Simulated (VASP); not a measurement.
Wanted: the native input for a VASP 6.6.1 run.

```
Task                   : relaxation of cell and atoms
Functional             : PBEsol
Dispersion             : D3(BJ)
Potentials or basis    : VASP PAW PBE potentials, release 54 (Ga_d, O, H)
Cutoff                 : 600 eV
k mesh                 : 9 × 6 × 6
Occupations            : fermi-dirac, width 0.1 eV
Spin                   : collinear spin, ferromagnetic start
Starting moments       : [0.5, 0.5, 0.0, 0.0, 0.0, 0.0, 0.0, 0.0] μB
Further INCAR settings : ALGO = Normal; EDIFF = 1e-06; IBRION = 2; EDIFFG = -0.01; NSW = 60; ISIF = 3
```

The structure of GaHO2 lies in GaHO2.cif:

```cif
data_GaHO2
_cell_length_a 2.96465307
_cell_length_b 4.33355558
_cell_length_c 4.90006945
_cell_angle_alpha 90.00000000
_cell_angle_beta 90.00000000
_cell_angle_gamma 90.00000000
_space_group_name_H-M_alt 'Pmn2_1'
_space_group_name_Hall 'P 2ac -2'
_space_group_IT_number 31
loop_
_space_group_symop_operation_xyz
'x,y,z'
'-x+1/2,-y,z+1/2'
'-x,y,z'
'x+1/2,-y,z+1/2'
loop_
_atom_site_label
_atom_site_type_symbol
_atom_site_symmetry_multiplicity
_atom_site_Wyckoff_symbol
_atom_site_fract_x
_atom_site_fract_y
_atom_site_fract_z
_atom_site_occupancy
Ga1 Ga 2 a 0.0000000000 0.7752454800 0.0012510600 1
O1 O 2 a 0.5000000000 0.0088000100 0.8502560500 1
O2 O 2 a 0.5000000000 0.4950440100 0.1430453400 1
H1 H 2 a 0.0000000000 0.6949349600 0.5187475500 1
```

The structure of GaHO2 lies in POSCAR:

```
Ga O  H 
 1.0000000000000000
     2.9646530699999998    0.0000000000000000    0.0000000000000000
     0.0000000000000000    4.3335555799999996    0.0000000000000000
     0.0000000000000000    0.0000000000000000    4.9000694500000002
 Ga  O   H  
   2   4   2
Cartesian
  0.0000000000000000  3.3595693757237783  0.0061302808861170
  1.4823265349999999  0.9739862042762213  2.4561650058861169
  1.4823265349999997  0.0381353324395558  4.1663136952826729
  0.0000000000000002  4.2954202475604442  1.7162789702826728
  1.4823265349999997  2.1453007318810755  0.7009321004988630
  0.0000000000000002  2.1882548481189241  3.1509668254988634
  0.0000000000000000  3.0115392736450759  2.5418990220173474
  1.4823265349999999  1.3220163063549235  0.0918642970173478
```

The cell comes from a database or a generator and needn't be the stable form of this composition.

The input as run:

INCAR

```
SYSTEM = GaHO2
PREC     = Accurate       ! precision mode
ENCUT    = 600            ! plane-wave cutoff, eV
EDIFF    = 1E-6           ! SCF threshold, eV
ISMEAR   = -1             ! smearing method
SIGMA    = 0.1            ! smearing width, eV
LREAL    = .False.        ! projectors in reciprocal space
LASPH    = .True.         ! aspherical terms in the spheres
NELM     = 60             ! most SCF steps
ALGO     = Normal         ! electronic algorithm
ISIF     = 3              ! what is computed and relaxed
LWAVE    = .False.        ! write WAVECAR
LCHARG   = .False.        ! write CHGCAR
ISPIN    = 2              ! spin polarisation
MAGMOM   = 0.5 0.5 0 0 0 0 0 0 ! initial moments
LORBIT   = 11             ! projections on sites
GGA      = PS             ! functional
IVDW     = 12             ! dispersion correction
IBRION   = 2              ! ionic algorithm
NSW      = 60             ! ionic steps
EDIFFG   = -0.01          ! ionic threshold
```

KPOINTS

```
Automatic mesh
0
Gamma
  9 6 6
  0 0 0
```

Potentials or basis: VASP PAW PBE potentials, release 54 (Ga_d, O, H).

Command:

```sh
$ ase convert -i cif -o vasp GaHO2.cif POSCAR
$ cat potpaw_PBE.54/Ga_d/POTCAR potpaw_PBE.54/O/POTCAR potpaw_PBE.54/H/POTCAR > POTCAR
$ mpirun -np 1 vasp_std > vasp.out
```

Results of the run:

```json
{"Relaxed volume": "7.70 Å³/atom", "Relaxed cell": "a = 2.956 Å, b = 4.275 Å, c = 4.875 Å, α = 90.00°, β = 90.00°, γ = 90.00°", "Space group after relaxing (to 0.05 Å)": "Pmn2_1 (No. 31)", "Energy gained by relaxing": "5.2 meV/atom", "Ionic steps": "19", "Pressure after relaxing": "-0.1 GPa", "Largest force after relaxing": "0.010 eV/Å", "Band gap on the k mesh": "3.59 eV, direct", "Net moment": "0.00 μB per cell", "Valence electrons inside the program's atomic spheres": "Ga 11.67; O 5.07, 5.10; H 0.62", "Dispersion energy per atom": "-0.130 eV"}
```

Caveat: the PAW data sets were made with another functional, which shifts forces and pressure a little.

Wall time 24 min on 1 thread of Intel(R) Xeon(R) 6975P-C (Granite Rapids), on a shared host, peak memory 0.44 GiB.
